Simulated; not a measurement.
# NiPt (R-3m): reference runs

Aim: a first look at NiPt with PBEsol, on the cell as given and on a disturbed one.

All numbers are computed with an electronic-structure code; they aren't measurements. Logs are shortened: lines on timing, memory, paths and dates and some standing lists are left out, and cuts for length are marked.

### Step 1. The structure

Symmetry: R-3m, No. 166, trigonal system. Conventional cell: a = 2.707 Å, b = 2.707 Å, c = 12.689 Å, α = 90.00°, β = 90.00°, γ = 120.00°. Around Pt (site symmetry -3m) lie 6 Ni at 2.63 Å and 6 Pt at 2.71 Å. Ni (site symmetry -3m) has 6 Pt at 2.63 Å and 6 Ni at 2.71 Å as nearest neighbours.

The cell comes from a database or a generator and needn't be the stable form of this composition.

### Step 2. Single point, PBEsol, collinear spin, ferromagnetic start

Contents of input.yaml:

```yaml
crystal:
  lattice:
    - [1.3535998424, 0.7815012334, 4.2296453483]
    - [-1.3535998424, 0.7815012334, 4.2296453483]
    - [0.0, -1.5630024668, 4.2296453483]
  atoms:
    - { symbol: Pt, position: [0.5, 0.5, 0.5] }
    - { symbol: Ni, position: [0.0, 0.0, 0.0], spin: 1.0 }
kpoints:
  mp_grid: { grid: [11, 11, 11] }
scf:
  occupations: { method: fermi_dirac, width: 0.05 }
hamiltonian:
  xc: pbesol
  pseudopotentials: { kind: all_electron, lapw: { basis_error: 0.001 } }
magnetization:
  spin_polarized: true
output:
  forces: true
  stress: true
  eigenvalues: true
  populations: true
```

Potentials or basis: all-electron LAPW, scalar-relativistic.

On the command line:

```bash
dft run input.yaml --threads 2 --pin off --max-ram 6144MiB --backend cpu --events-out ev --progress --plain --runs-dir out
```

Output:

```text
Warning: RAYON_NUM_THREADS=2 ignored (pool sized by the plan → 2); use --threads N
Pt: projections on atomic orbitals take those of the free atom 1s2 2s2 2p6 3s2 3p6 3d10 4s2 4p6 4d10 4f14 5s2 5p6 5d9 6s1, of charge +0.00 (hamiltonian.pseudopotentials.projection_atoms)
Ni: projections on atomic orbitals take those of the free atom 1s2 2s2 2p6 3s2 3p6 3d8 4s2, of charge +0.00 (hamiltonian.pseudopotentials.projection_atoms)
LAPW: plane waves up to 8.710 Å⁻¹, error target 1.0e-3 eV per atom; small_component_spin mean_spin; Ni in spheres of 1.282 Å, 18 of its electrons in bands, Dirac shells []; Pt in spheres of 1.347 Å, 42 of its electrons in bands, Dirac shells [] (how accurate: hamiltonian.pseudopotentials.lapw.basis_error, Limitations)
Engine: dft, x86_64-unknown-linux-gnu
Pseudopotentials: kind: all_electron
Pseudopotential: Pt, LAPW, valence charge 42, lapw/all_electron/scalar/gaussian/Pt, Koelling and Harmon's equation, gaussian nucleus
Pseudopotential: Ni, LAPW, valence charge 18, lapw/all_electron/scalar/gaussian/Ni, Koelling and Harmon's equation, gaussian nucleus
Functional definition: PBEsol
  exchange = pbesol_x
  correlation = pbesol_c
Crystal: 2 atoms, lattice volume = 26.846 Å³
Basis set: ecut = 289.0622713232145 eV, 299 PW (Γ), FFT grids on a1−a3, a2−a3, a3, exchange–correlation at level 2
Bands: 37, of which v1, the nominal top of the filled ones, is band 30 counted from 1 (29 counted from 0)
Symmetry: 12 space group operations
Space group: R-3m (ITA 166), of the structure as read, at distance tolerance 3.0e-5 Å
Magnetic group: BNS 166.97 (UNI 1327), of the structure as read, at distance tolerance 3.0e-5 Å
k-points: 146 of 1331
Non-local potential: Pt, projectors of the file, none
Non-local potential: Ni, projectors of the file, none
Initial density: superposition of atomic densities (chi_scale 0.1, normalization cell)
Starting moments: Σ|m| = 1 μB on 1 of 2 sites
Initial wavefunctions: plane waves of lowest kinetic energy (no species holds an atomic orbital)
Functional: x = pbesol(κ = 0.804, μ = 0.12345679012345678), c = pbesol(β = 0.046)
iter 1 solved again at ethr=1.05e-2 eV; its pass at ethr=1.00e-1 eV (dr2=6.33e0 eV) is discarded
SCF iter   1: F=—  HF=-542167.489740 eV  |F-HF|=—  |Δ(HF+E_count)|=         —  Δρ=6.57e-2 (↑3.58e-2 ↓6.57e-2)  dr2=6.33e0  dr2_m=1.69e-1  M=0.181 μB ∫|m|=0.206 μB  β_m=0.30  ethr=1.05e-2  ⟨swp⟩=2.0  Hψ=68825  notcnv=0
Mixer restart at iter 1: flushing history
preconditioner: auto → Kerker (q_TF=auto, 3.120 Å⁻¹)  [metal: Δε(μ)=0.001 eV  Ē_g=11.943 eV  σ=0.050 eV  W_gap=0.00  n_scr=16 (ndim 8)  ℏωp=32.1 eV  f_vac=0.000  D(μ)=2.11/eV (n_scr^D=28)]
spin=Collinear: Kerker preconditioning applied to the charge; magnetization (m = ρ↑ − ρ↓) channel mixes plain (no charge-response kernel on spin).
iter 2 solved again at ethr=3.24e-5 eV; its pass at ethr=1.05e-2 eV (dr2=1.95e-2 eV) is discarded
SCF iter   2: F=—  HF=-542166.582187 eV  |F-HF|=—  |Δ(HF+E_count)|=   9.08e-1  Δρ=1.05e-2 (↑5.91e-3 ↓1.05e-2)  dr2=1.94e-2  dr2_m=1.01e-2  M=1.016 μB ∫|m|=1.061 μB  β_m=0.27  ethr=3.24e-5  ⟨swp⟩=2.0  Hψ=55059  notcnv=0
SCF iter   3: F=—  HF=-542166.399002 eV  |F-HF|=—  |Δ(HF+E_count)|=   1.83e-1  Δρ=1.68e-2 (↑5.88e-3 ↓1.68e-2)  dr2=4.05e-1  dr2_m=8.69e-3  M=0.786 μB ∫|m|=0.829 μB  β_m=0.31  ethr=3.24e-5  ⟨swp⟩=3.0  Hψ=34033  notcnv=0
SCF iter   4: F=—  HF=-542166.376652 eV  |F-HF|=—  |Δ(HF+E_count)|=         —  Δρ=8.68e-3 (↑4.41e-3 ↓8.68e-3)  dr2=1.18e-1  dr2_m=2.88e-3  M=0.934 μB ∫|m|=0.990 μB  β_m=0.51  ethr=3.24e-5  ⟨swp⟩=2.0  Hψ=32543  notcnv=0
the basis was enlarged: its passes take 1.2 MiB over the memory plan, 2 of 2 planned eigensolver slots
SCF iter   5: F=—  HF=-542166.368562 eV  |F-HF|=—  |Δ(HF+E_count)|=   8.09e-3  Δρ=3.39e-3 (↑3.05e-3 ↓3.39e-3)  dr2=7.84e-3  dr2_m=1.63e-3  M=1.014 μB ∫|m|=1.094 μB  β_m=0.75  ethr=3.24e-5  ⟨swp⟩=2.0  Hψ=31344  notcnv=0
SCF iter   6: F=—  HF=-542166.362572 eV  |F-HF|=—  |Δ(HF+E_count)|=   5.99e-3  Δρ=1.54e-3 (↑1.54e-3 ↓1.42e-3)  dr2=3.52e-3  dr2_m=2.59e-4  M=1.022 μB ∫|m|=1.117 μB  β_m=0.78  ethr=1.31e-5  ⟨swp⟩=2.0  Hψ=31329  notcnv=0
SCF iter   7: F=—  HF=-542166.361515 eV  |F-HF|=—  |Δ(HF+E_count)|=   1.06e-3  Δρ=7.77e-4 (↑7.77e-4 ↓5.60e-4)  dr2=1.07e-3  dr2_m=4.32e-5  M=1.027 μB ∫|m|=1.129 μB  β_m=0.67  ethr=5.87e-6  ⟨swp⟩=2.0  Hψ=31318  notcnv=0
SCF iter   8: F=—  HF=-542166.361211 eV  |F-HF|=—  |Δ(HF+E_count)|=   3.04e-4  Δρ=1.74e-4 (↑1.74e-4 ↓1.64e-4)  dr2=1.84e-5  dr2_m=3.51e-6  M=1.032 μB ∫|m|=1.137 μB  β_m=0.83  ethr=1.78e-6  ⟨swp⟩=2.0  Hψ=31319  notcnv=0
SCF iter   9: F=—  HF=-542166.361222 eV  |F-HF|=—  |Δ(HF+E_count)|=   1.10e-5  Δρ=4.60e-5 (↑4.60e-5 ↓4.04e-5)  dr2=3.40e-6  dr2_m=1.03e-7  M=1.032 μB ∫|m|=1.136 μB  β_m=0.89  ethr=3.07e-8  ⟨swp⟩=2.0  Hψ=31316  notcnv=0
SCF iter  10: F=—  HF=-542166.361222 eV  |F-HF|=—  |Δ(HF+E_count)|=   2.89e-7  Δρ=2.46e-5 (↑1.59e-5 ↓2.46e-5)  dr2=7.69e-7  dr2_m=1.75e-8  M=1.033 μB ∫|m|=1.136 μB  β_m=0.95  ethr=5.67e-9  ⟨swp⟩=2.0  Hψ=31316  notcnv=0
SCF iter  11: F=—  HF=-542166.361222 eV  |F-HF|=—  |Δ(HF+E_count)|=   1.42e-7  Δρ=1.12e-5 (↑7.68e-6 ↓1.12e-5)  dr2=9.82e-8  dr2_m=8.46e-9  M=1.033 μB ∫|m|=1.136 μB  β_m=0.94  ethr=1.28e-9  ⟨swp⟩=2.0  Hψ=31316  notcnv=0
SCF iter  12: F=—  HF=-542166.361222 eV  |F-HF|=—  |Δ(HF+E_count)|=   2.10e-8  Δρ=2.07e-6 (↑2.07e-6 ↓1.86e-6)  dr2=2.38e-9  dr2_m=6.23e-10  M=1.033 μB ∫|m|=1.136 μB  β_m=0.97  ethr=1.64e-10  ⟨swp⟩=2.0  Hψ=31316  notcnv=0
SCF iter  13: F=-542166.361222 eV  HF=-542166.361222 eV  |F-HF|=1.98e-9  |Δ(HF+E_count)|=  1.16e-10  Δρ=6.33e-7 (↑4.06e-7 ↓6.33e-7)  dr2=1.75e-10  dr2_m=2.22e-11  M=1.033 μB ∫|m|=1.136 μB  ethr=6.77e-12 (applied; sched 3.97e-12)  ⟨swp⟩=2.0  Hψ=31316  notcnv=0
SCF 1 converged in 13 iterations: F = -542166.361222 eV  dr2 = 1.75e-10
SCF converged after 13 iterations
Magnetization: 1.0325 μB (30.5163 up, 29.4837 down)
Absolute magnetization: 1.1362 μB (∫|ρ↑−ρ↓|)
Spin contamination: 0.0144 ħ² per cell (⟨S²⟩ above its minimum at these occupations)
Per-site moments (μB) at R_I (Å): [(0.24814384098964837, 1.347444156826697), (0.8197848273692703, 1.2822804386732611)]
Free energy (F): -542166.361222 eV
Harris-Foulkes:  -542166.361222 eV  (|F-HF|=1.98e-9)
Internal energy: -542166.336745 eV  (E = F + TS)
E sigma→0 (E₀):  -542166.348983 eV
Entropy (-TS):   -0.024477 eV (-12.238 meV/atom)
Fermi energy:    23.376177 eV
--- Per-component energies (eV) ---
  E_band       = -3729.600439
  E_kinetic    = 610680.864381
  E_xc         = -11248.398448
  E_electrostatic = -1141598.802677  (all electrons and nuclei)
  E_smearing   = -0.024477  (= −TS)
  E_closure    = 0.000000  (closes the sum)
  E_atoms      = -542151.527192  (free atoms, spherical and without spin; not in F)
  Σ components = -542166.361222   (vs F -542166.361222, Δ=0.00e0)
  Basis errors (estimates in eV, not in F): energy 2.5e-4 per atom: plane waves 2.1e-4 (1.1e-4 summed), levels above the bands 9.0e-141, relativity 3.5e-8, radial functions 4.4e-5, core shells 2.5e-7; eigenvalues (radial functions only) 1.7e-6; not estimated: angular momenta, meshes, grids; target (lapw.basis_error) 1.0e-3; muffin-tin radii Ni 1.282 Å, Pt 1.347 Å
--- Forces (eV/Å), atoms counted from 1 ---
  atom   1  Pt     0.00000000     0.00000000     0.00000000
  atom   2  Ni    -0.00000000    -0.00000000    -0.00000000
  max |Σ_I F_I| component: 6.31e-30 eV/Å
--- Stress (GPa, compression-positive) ---
       -7.372362      -0.000000       0.000000
       -0.000000      -7.372362      -0.000000
        0.000000      -0.000000      -6.945107
  P = ⅓ Tr σ = -7.2299 GPa (-72.299 kbar)
--- Band table (eV; the first three rows and the last of 292) ---
  k-point 0 ↑: bands = ["-279.9078", "-279.9078", "-279.9025", "-279.8694", "-279.8694", "-79.8482", "-75.3832", "-43.8777", "-43.8619", "-43.8409", "-43.8409", "-43.8383", "-43.8258", "-43.8258", "-40.4654", "-40.3055", "-40.3055", "-29.5285", "-29.3640", "-29.3640", "13.5716", "16.9466", "19.4487", "19.4487", "20.6734", "20.6734", "20.9589", "22.0297", "22.0297", "23.0374", "23.0374", "23.3051", "29.6373", "38.6108", "41.7997", "42.5016", "42.5016"]
  k-point 1 ↑: bands = ["-279.9078", "-279.9078", "-279.9025", "-279.8694", "-279.8694", "-79.8476", "-75.3807", "-43.8775", "-43.8622", "-43.8410", "-43.8409", "-43.8381", "-43.8259", "-43.8258", "-40.4647", "-40.3105", "-40.3067", "-29.5240", "-29.4020", "-29.3732", "13.8827", "17.1515", "19.2835", "19.6710", "20.4493", "20.7214", "21.0144", "21.8560", "21.9571", "22.0620", "22.9557", "24.7972", "29.7100", "38.9977", "40.7789", "41.8017", "42.1432"]
  k-point 2 ↑: bands = ["-279.9078", "-279.9078", "-279.9025", "-279.8694", "-279.8694", "-79.8462", "-75.3740", "-43.8770", "-43.8632", "-43.8414", "-43.8409", "-43.8378", "-43.8259", "-43.8256", "-40.4627", "-40.3242", "-40.3102", "-29.5116", "-29.5030", "-29.3980", "14.7471", "17.6618", "18.9743", "19.7569", "20.2637", "20.8765", "21.0548", "21.2183", "21.8047", "22.1718", "22.7412", "26.3937", "30.0923", "37.1127", "40.2404", "41.2872", "41.4117"]
  k-point 145 ↓: bands = ["-279.8851", "-279.8851", "-279.8741", "-279.8471", "-279.8471", "-78.8354", "-75.2329", "-43.8414", "-43.8315", "-43.8027", "-43.8025", "-43.8025", "-43.7927", "-43.7925", "-39.4635", "-39.3305", "-39.3265", "-29.3178", "-29.2402", "-29.2115", "15.1107", "17.3302", "19.4276", "19.5712", "20.0415", "21.2158", "21.9767", "22.1206", "22.2894", "22.4014", "22.8949", "23.1167", "36.6199", "39.1207", "39.5842", "41.9248", "42.7167"]
--- Löwdin populations: 2 sites ---
  site symbol       q [e]    m [muB]
     0     Pt     77.9901     0.2667
     1     Ni     27.6405     0.8051
  spilling = 0.003485 (of n_electrons = 106.000000)
```

Wall time 34 s (2 threads of Intel Xeon 6975P-C (Granite Rapids), shared host); peak memory 1 GiB.

What came out:

| Property | Result |
| --- | --- |
| Free energy | -542166.3612 eV |
| Pressure | -7.2 GPa |
| Band gap on the k mesh | none (metal or under the smearing width) |
| Net moment | 1.03 μB per cell |
| Absolute moment | 1.14 μB per cell |
| Site moments | Pt +0.25; Ni +0.82 μB |

The run has no spin-orbit coupling, so splittings on Pt are missing.

### Step 3. Single point, PBEsol, collinear spin, ferromagnetic start (atoms moved at random, drawn with an rms of 0.05 Å)

Changes to input.yaml since step 2:

```diff
@@ -6,4 +6,4 @@
   atoms:
-    - { symbol: Pt, position: [0.5, 0.5, 0.5] }
-    - { symbol: Ni, position: [0.0, 0.0, 0.0], spin: 1.0 }
+    - { symbol: Pt, position: [0.481807, 0.512407, 0.503153] }
+    - { symbol: Ni, position: [0.013954, -0.00815, -0.010882], spin: 1.0 }
 kpoints:
```

Potentials or basis: all-electron LAPW, scalar-relativistic.

On the command line:

```bash
dft run input.yaml --threads 2 --pin off --max-ram 6144MiB --backend cpu --events-out ev --progress --plain --runs-dir out
```

Output:

```text
Warning: RAYON_NUM_THREADS=2 ignored (pool sized by the plan → 2); use --threads N
Pt: projections on atomic orbitals take those of the free atom 1s2 2s2 2p6 3s2 3p6 3d10 4s2 4p6 4d10 4f14 5s2 5p6 5d9 6s1, of charge +0.00 (hamiltonian.pseudopotentials.projection_atoms)
Ni: projections on atomic orbitals take those of the free atom 1s2 2s2 2p6 3s2 3p6 3d8 4s2, of charge +0.00 (hamiltonian.pseudopotentials.projection_atoms)
LAPW: plane waves up to 8.925 Å⁻¹, error target 1.0e-3 eV per atom; small_component_spin mean_spin; Ni in spheres of 1.256 Å, 18 of its electrons in bands, Dirac shells []; Pt in spheres of 1.320 Å, 42 of its electrons in bands, Dirac shells [] (how accurate: hamiltonian.pseudopotentials.lapw.basis_error, Limitations)
[... 2 set-up lines as earlier in the session ...]
[... 59 lines left out ...]
--- Forces (eV/Å), atoms counted from 1 ---
  atom   1  Pt     0.19032585     0.08295817    -0.10248839
  atom   2  Ni    -0.19032637    -0.08295840     0.10248739
  max |Σ_I F_I| component: 1.00e-6 eV/Å
--- Stress (GPa, compression-positive) ---
       -7.255426       0.060418      -0.247877
        0.060418      -7.319666      -0.190718
       -0.247877      -0.190718      -6.579340
  P = ⅓ Tr σ = -7.0515 GPa (-70.515 kbar)
--- Band table (eV; the first three rows and the last of 1332) ---
  k-point 0 ↑: bands = ["-279.9068", "-279.9063", "-279.9017", "-279.8688", "-279.8682", "-79.8475", "-75.3824", "-43.8765", "-43.8607", "-43.8403", "-43.8397", "-43.8375", "-43.8252", "-43.8246", "-40.4671", "-40.3045", "-40.3030", "-29.5290", "-29.3631", "-29.3629", "13.5722", "16.9479", "19.4512", "19.4552", "20.6790", "20.6838", "20.9508", "22.0220", "22.0268", "23.0193", "23.0292", "23.3081", "29.6382", "38.6219", "41.8218", "42.5166", "42.5456"]
  k-point 1 ↑: bands = ["-279.9068", "-279.9063", "-279.9017", "-279.8688", "-279.8682", "-79.8470", "-75.3799", "-43.8763", "-43.8610", "-43.8403", "-43.8398", "-43.8373", "-43.8252", "-43.8245", "-40.4664", "-40.3095", "-40.3044", "-29.5244", "-29.4011", "-29.3721", "13.8832", "17.1526", "19.2858", "19.6773", "20.4534", "20.7309", "21.0058", "21.8519", "21.9541", "22.0562", "22.9435", "24.7937", "29.7114", "39.0065", "40.7809", "41.7890", "42.2179"]
  k-point 2 ↑: bands = ["-279.9068", "-279.9063", "-279.9017", "-279.8688", "-279.8682", "-79.8455", "-75.3732", "-43.8758", "-43.8620", "-43.8405", "-43.8400", "-43.8370", "-43.8252", "-43.8243", "-40.4645", "-40.3232", "-40.3079", "-29.5122", "-29.5020", "-29.3968", "14.7477", "17.6617", "18.9756", "19.7567", "20.2728", "20.8743", "21.0565", "21.2127", "21.8036", "22.1665", "22.7386", "26.3899", "30.0943", "37.1144", "40.2226", "41.1565", "41.5901"]
  k-point 665 ↓: bands = ["-279.8842", "-279.8838", "-279.8733", "-279.8465", "-279.8460", "-78.8290", "-75.2040", "-43.8379", "-43.8344", "-43.8036", "-43.8014", "-43.8004", "-43.7919", "-43.7912", "-39.4573", "-39.3905", "-39.3415", "-29.6612", "-29.3150", "-29.2615", "16.6702", "17.8926", "19.7888", "20.3434", "21.1111", "21.2743", "21.7481", "22.5594", "23.3948", "23.7539", "24.7734", "27.3741", "29.2955", "33.8515", "35.9341", "38.2747", "39.1804"]
--- Löwdin populations: 2 sites ---
  site symbol       q [e]    m [muB]
     0     Pt     77.9903     0.2664
     1     Ni     27.6405     0.8047
  spilling = 0.003483 (of n_electrons = 106.000000)
```

populations.tsv:

```text
# site	symbol	l	j	q_up	q_dn
# orbitals = lowdin
# n_electrons = 106.000000
# spilling = 0.003483
# projection_atom_Pt: 1s2 2s2 2p6 3s2 3p6 3d10 4s2 4p6 4d10 4f14 5s2 5p6 5d9 6s1
# projection_atom_Ni: 1s2 2s2 2p6 3s2 3p6 3d8 4s2
0	Pt	0_1S	-	1.000000	1.000000
0	Pt	0_2S	-	0.999995	0.999995
0	Pt	0_3S	-	0.999945	0.999945
0	Pt	0_4S	-	0.999443	0.999443
0	Pt	0_5S	-	0.991897	0.991871
0	Pt	0_6S	-	0.534268	0.534659
0	Pt	1_2P	-	3.000000	3.000000
0	Pt	1_3P	-	3.000000	3.000000
0	Pt	1_4P	-	2.999987	2.999987
0	Pt	1_5P	-	2.998638	2.998618
0	Pt	2_3D	-	5.000000	5.000000
0	Pt	2_4D	-	4.999994	4.999994
0	Pt	2_5D	-	4.604174	4.337415
0	Pt	3_4F	-	6.999993	6.999992
1	Ni	0_1S	-	0.999997	0.999997
1	Ni	0_2S	-	0.999826	0.999830
1	Ni	0_3S	-	0.995853	0.995987
1	Ni	0_4S	-	0.429119	0.447720
1	Ni	1_2P	-	2.999998	2.999999
1	Ni	1_3P	-	2.999623	2.999566
1	Ni	2_3D	-	4.798195	3.974809
```

Run time: 4.1 min. Hardware: 2 threads of Intel Xeon 6975P-C (Granite Rapids), shared host; peak memory 2.9 GiB.

Results:

```
Free energy            : -542166.3526 eV
Pressure               : -7.1 GPa
Largest force          : 0.232 eV/Å
Band gap on the k mesh : none (metal or under the smearing width)
Net moment             : 1.03 μB per cell
Absolute moment        : 1.14 μB per cell
Site moments           : Pt +0.25; Ni +0.82 μB
```

Forces on the atoms (eV/Å):
```
Pt   0.190  0.083 -0.102
Ni  -0.190 -0.083  0.102
```
